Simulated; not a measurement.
# P: axial (c/a) deformation path

Theory: DFT PBEsol, scalar-relativistic, plane waves, PAW. The runs took a 420 eV cutoff, a Γ-centred 10×1×8 mesh and Gaussian smearing (0.05 eV). No spin polarisation. Energies are free energies at this smearing, counted from the undisturbed cell; pressure is positive in compression.

Reference structure (relaxed at this level; this form isn't the usual structure):

```
P
1.0
     3.28437    0.00000    0.00000
     0.00000   34.87475    0.00000
     0.00000    0.00000    4.43691
P
4
Direct
  0.00000 0.96969 0.58262
  0.00000 0.03031 0.41738
  0.50000 0.03031 0.08262
  0.50000 0.96969 0.91738
```

The cell holds layers and no dispersion correction was added, so their binding is poorly described.

At fixed volume and fractional coordinates, lengths along (0.000, 0.000, 1.000) are scaled against those across it; ρ is that ratio over its starting value.

| ρ | ΔE (meV/atom) | pressure (GPa) | gap on the mesh (eV) |
| --- | --- | --- | --- |
| 0.800 | ? | -0.2 | 0.00 |
| 0.850 | 75.8 | -0.1 | 0.00 |
| 0.920 | 23.0 | 0.0 | 0.22 |
| 0.960 | 5.8 | 0.0 | 0.45 |
| 1.000 | 0.0 | 0.0 | 0.70 |
| 1.050 | ? | 0.0 | ? |
| 1.100 | 36.9 | 0.0 | 0.85 |
| 1.200 | 142.0 | 0.1 | 0.25 |
| 1.300 | 287.0 | 0.1 | 0.00 |

Where the gap reads zero the k-mesh, chosen for the insulator, is on the coarse side.

(1) Give the withheld values.

Results:

(1) ΔE (meV/atom) at ρ = 0.800: 127.1; ΔE (meV/atom) at ρ = 1.050: 9.4; gap on the mesh (eV) at ρ = 1.050: 0.87.

Cost: 9 runs of about 1.8 core-minutes in all, on Intel Xeon Platinum 8488C (Sapphire Rapids) (shared hosts).